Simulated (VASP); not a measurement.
Here is a VASP 6.6.1 calculation.

INCAR

```
SYSTEM = AgI
PREC = Accurate ; ENCUT = 520
EDIFF = 1E-7 ; ISMEAR = 0
SIGMA = 0.02 ; LREAL = .False.
LASPH = .True. ; NELM = 60
ALGO = Normal ; ISIF = 2
LWAVE = .False. ; LCHARG = .False.
MAGMOM = 0 0 0 0 0 0 ; LORBIT = 11
LSORBIT = .True. ; GGA_COMPAT = .False.
LMAXMIX = 4 ; GGA = PE
KPAR = 2
```

File KPOINTS:

```
regular mesh
0
Gamma
  6 6 6
  0 0 0
```

POSCAR

```
AgI
1.0
    0.0000000000      3.2365000000      3.2365000000
    3.2365000000      0.0000000000      3.2365000000
    3.2365000000      3.2365000000      0.0000000000
I Ag
1 1
Direct
    0.7500000000      0.7500000000      0.7500000000
    0.0000000000      0.0000000000      0.0000000000
```

KPOINTS_OPT

```
path GXWKGLUWLK,UX
15
line-mode
reciprocal
 0.0000000000  0.0000000000  0.0000000000  G
 0.5000000000  0.0000000000  0.5000000000  X

 0.5000000000  0.0000000000  0.5000000000  X
 0.5000000000  0.2500000000  0.7500000000  W

 0.5000000000  0.2500000000  0.7500000000  W
 0.3750000000  0.3750000000  0.7500000000  K

 0.3750000000  0.3750000000  0.7500000000  K
 0.0000000000  0.0000000000  0.0000000000  G

 0.0000000000  0.0000000000  0.0000000000  G
 0.5000000000  0.5000000000  0.5000000000  L

 0.5000000000  0.5000000000  0.5000000000  L
 0.6250000000  0.2500000000  0.6250000000  U

 0.6250000000  0.2500000000  0.6250000000  U
 0.5000000000  0.2500000000  0.7500000000  W

 0.5000000000  0.2500000000  0.7500000000  W
 0.5000000000  0.5000000000  0.5000000000  L

 0.5000000000  0.5000000000  0.5000000000  L
 0.3750000000  0.3750000000  0.7500000000  K

 0.6250000000  0.2500000000  0.6250000000  U
 0.5000000000  0.0000000000  0.5000000000  X
```

Potentials or basis: VASP PAW PBE potentials, release 64 (I, Ag).

Run with:

```sh
$ cat potpaw_PBE.64/I/POTCAR potpaw_PBE.64/Ag/POTCAR > POTCAR
$ mpirun -np 2 vasp_ncl > vasp.out
```

Predict the pressure.

2.2 GPa.

Run time: the PBE band structure with spin-orbit coupling behind this (2 atoms in its input) took 4.8 min on 2 MPI ranks of AMD EPYC 7R13 (Zen 3). The host was shared, so the time is rough.
